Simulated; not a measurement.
Runs of the program on InTe. The structure is cubic, space group Fm-3m (No. 225). Conventional cell: a = 6.160 Å, b = 6.160 Å, c = 6.160 Å, α = 90.00°, β = 90.00°, γ = 90.00°. Around Te (site symmetry m-3m) lie 6 In at 3.08 Å. Around In (site symmetry m-3m) lie 6 Te at 3.08 Å.

| task | level | spin | cell | points for each segment of the path | gap on the mesh (eV) | pressure (GPa) | relaxed volume (Å³/atom) |
| --- | --- | --- | --- | --- | --- | --- | --- |
| single point | PBE0 | SOC, no magnetisation | as given | - | none | (a) | - |
| relaxation of cell and atoms | HSE03 | off | relaxed | - | none | 0.0 | 29.86 |
| band structure | HSEsol | off | as given | 4 | none | -1.0 | - |
| relaxation of cell and atoms | PBE0 | off | relaxed | - | none | 0.0 | 29.65 |

Alike in all rows: potentials or basis built-in PAW; k mesh 4 × 4 × 4; cutoff (eV) 420; smearing fermi-dirac 0.05 eV; the mesh is coarse, so values aren't converged.

Estimate the missing entries.

(a) 0.9.

Caveats: all runs use coarse meshes; the PAW data sets come from PBE, with cores solved anew for the run's functional, which leaves a small shift of forces and pressure; the thresholds are loose for stress (some runs); the plane-wave basis is chosen anew once the cell has moved, so the energies of steps on either side of that aren't comparable (some runs); spin-orbit coupling is left out, which moves the levels of the heavy elements (some runs).

A k mesh can miss the band edges, and rows without SOC leave out spin-orbit coupling on In, Te.

A gap of «none» marks a metal or a gap under the smearing width.

Wall times with 2 atoms in the input: HSE03 cell relaxation, 39 s; PBE0 cell relaxation, 42 s; PBE0 single point with spin-orbit coupling, 92 s; HSEsol band structure, 2 min. They ran on 2 threads of Arm Neoverse V1. Launch command: `dft run input.yaml --threads 2 --pin off --max-ram 5632MiB --backend cpu --events-out ev --progress --plain --runs-dir out`. This isn't a like-for-like benchmark. The hosts were shared, so the times are rough. The program was a development build.
